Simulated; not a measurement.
## Strain response of NbRu

All numbers below come from DFT PBEsol, scalar-relativistic, plane waves, PAW. (420 eV cutoff, 16×16×16 k-mesh, Gaussian smearing of 0.10 eV, no spin polarisation)

The relaxed crystal:

```
CELL_PARAMETERS angstrom
3.13919 0.00000 0.00000
0.00000 3.13919 0.00000
0.00000 0.00000 3.13919
ATOMIC_POSITIONS crystal
Nb 0.00000 0.00000 0.00000
Ru 0.50000 0.50000 0.50000
```

Deformation: all cell vectors scaled alike, the atoms relaxed, all within the symmetry that the strain leaves. Energies are extrapolated to zero smearing.

```csv
strain (%),ΔE (meV/atom),a (Å),b (Å),c (Å)
-6.0,483.4,2.951,2.951,2.951
-4.0,200.6,3.014,3.014,3.014
-2.0,46.9,3.076,3.076,3.076
+0.0,0.0,3.139,3.139,3.139
+2.0,41.4,3.202,3.202,3.202
+4.0,155.2,3.265,3.265,3.265
+6.0,327.5,3.328,3.328,3.328
```

Task: What stiffness (1/V) d²E/dε² at zero strain does a cubic fit over all points give?

Result: A cubic fit gives (1/V) d²E/dε² = 2337 GPa at zero strain (nine times the bulk modulus at fixed shape).

Cost: 7 of the runs behind this (PBEsol single point; inputs of 2 atoms) took 3.7 to 6.9 s of wall time each (median 4.8 s), on one thread of Arm Neoverse V1 or Intel Xeon Platinum 8259CL (Skylake/Cascade Lake). The hosts were shared, so the times are rough. The program was a development build.
